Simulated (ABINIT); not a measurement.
# NbB2 in ABINIT: the effect of potentials

The system is NbB2.

```
Nb B
1.0
     3.08600    0.00000    0.00000
    -1.54300    2.67255    0.00000
     0.00000    0.00000    3.30600
Nb B
1 2
Direct
  0.00000 0.00000 0.00000
  0.66667 0.33333 0.50000
  0.33333 0.66667 0.50000
```

Alike in all runs:

- Program: ABINIT 10.8.3 (patched build)
- Task: single point
- Functional: r2SCAN
- k mesh: 10 × 10 × 8
- Occupations: fermi-dirac, width 0.05 eV
- Spin: no spin polarisation

Problem. One run gave: pressure 5.5 GPa. Which potentials did it use?
A. unnamed-code NC r2SCAN
B. JTH PAW PBE v2.0
C. SG15 NC PBE v1.2
D. PseudoDojo NC SR PBE v0.4.1 standard
E. Unnamed-code PAW PBE default generated set, frozen core

Solution. A.

| potentials | cutoff | pressure (GPa) |
| --- | --- | --- |
| unnamed-code PAW PBE default generated set, frozen core | 490 eV | 4.5 |
| JTH PAW PBE v2.0 | 517 eV | 4.3 |
| unnamed-code NC r2SCAN | 1415 eV | 5.5 |
| SG15 NC PBE v1.2 | 1333 eV | 3.7 |
| PseudoDojo NC SR PBE v0.4.1 standard | 1333 eV | 4.3 |

Caveats: the atomic spheres overlap (some runs); the PAW data sets were made with another functional, which shifts forces and pressure a little (some runs); the potentials were made for another functional, which shifts forces and pressure (some runs); a meta-GGA on potentials with a model core is unreliable (some runs).

Run times: 5 timed runs behind this (r2SCAN single point; inputs of 3 atoms) took 23 s to 3.9 min of wall time each (median 69 s), on 4 MPI ranks of Arm Neoverse V1. Launch command: `mpirun --bind-to none -np 4 abinit run.abi > log 2>&1`. The hosts were shared with other jobs, which can slow a run.
